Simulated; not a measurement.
The system is KCeS2.

```xyz
4
Lattice="2.1179 1.2228 7.3251 -2.1179 1.2228 7.3251 0.0000 -2.4456 7.3251" Properties=species:S:1:pos:R:3 pbc="T T T"
Ce    0.0000    0.0000    0.0000
K     0.0000    0.0000   10.9876
S     0.0000    0.0000   16.1764
S     0.0000    0.0000    5.7989
```

The cell is a database's computed one.

Alike in all runs: program unnamed; functional PBE; potentials or basis built-in PAW; cutoff 420 eV (not typed: the program's choice for these potentials); k mesh 7 × 7 × 7; occupations fermi-dirac, width 0.05 eV.

The same cell was started in several ways:

| start | free energy over the lowest (meV/atom) | net moment (μB) | site or absolute moments (μB) | gap |
| --- | --- | --- | --- | --- |
| no spin polarisation | 45.3 | - | - | none (metal or under the smearing width) |
| collinear spin, ferromagnetic start of up to 1 μB | 0.0 | 1.00 | Ce +0.96; K +0.00; S -0.02 | - |
| collinear spin, random start of up to 0.93 μB | 0.0 | 1.00 | Ce +0.96; K +0.00; S -0.02 | - |

Allowing spin polarisation gains 45 meV/atom. A still lower state may exist.

Caveats: without U or exact exchange the f levels are misplaced, which can close gaps and shift moments and volumes; the magnetic or orbital state may not be the lowest (some runs); spin-orbit coupling is left out, which moves the levels of the heavy elements (some runs).

Run times: 3 timed runs behind this (PBE single point; inputs of 4 atoms) took 5.1 to 17 s of wall time each, on 2 threads of Arm Neoverse V1. Launch command: `dft run input.yaml --threads 2 --pin off --max-ram 5632MiB --backend cpu --events-out ev --progress --plain --runs-dir out`. The hosts were shared, so the times are rough. The program was a development build.
